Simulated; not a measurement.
Crystal: NbB2.

```xyz
3
Lattice="3.0860 0.0000 0.0000 -1.5430 2.6726 0.0000 0.0000 0.0000 3.3060" Properties=species:S:1:pos:R:3 pbc="T T T"
Nb    0.0000    0.0000    0.0000
B     1.5430    0.8909    1.6530
B     0.0000    1.7817    1.6530
```

Program: an electronic-structure code. Alike in all runs: potentials or basis built-in PAW; no spin polarisation; cell as given; cutoff (eV) 420; smearing fermi-dirac 0.05 eV.

Problem. Order these runs on this cell by their pressure, lowest first.
A. level PBEsol; k mesh 10 × 10 × 8; points for each segment of the path 14; mesh quality not flagged
B. level PBE; k mesh 6 × 6 × 5; mesh quality coarse
C. level LDA+U; U Nb d U = 7 eV; k mesh 10 × 10 × 8; points for each segment of the path 14; hubbard projectors ortho-atomic (the default); double counting fll (the default); mesh quality not flagged

Solution. C (-2.7 GPa), A (0.5 GPa), B (6.8 GPa).

Caveats: some runs use coarse meshes; the PAW data sets come from PBE, with cores solved anew for the run's functional, which leaves a small shift of forces and pressure (some runs); U without spin polarisation on a metal has little footing (some runs); the U is typed as a test and isn't derived for this compound (some runs).

Wall time of the runs with 3 atoms in the input: PBE single point, 0.9 s; PBEsol band structure, 2.9 s; LDA+U band structure, 5.5 s. They ran on 2 threads of Arm Neoverse N1. The times give a sense of scale, and aren't a controlled comparison. The hosts were shared, and the program was a development build.
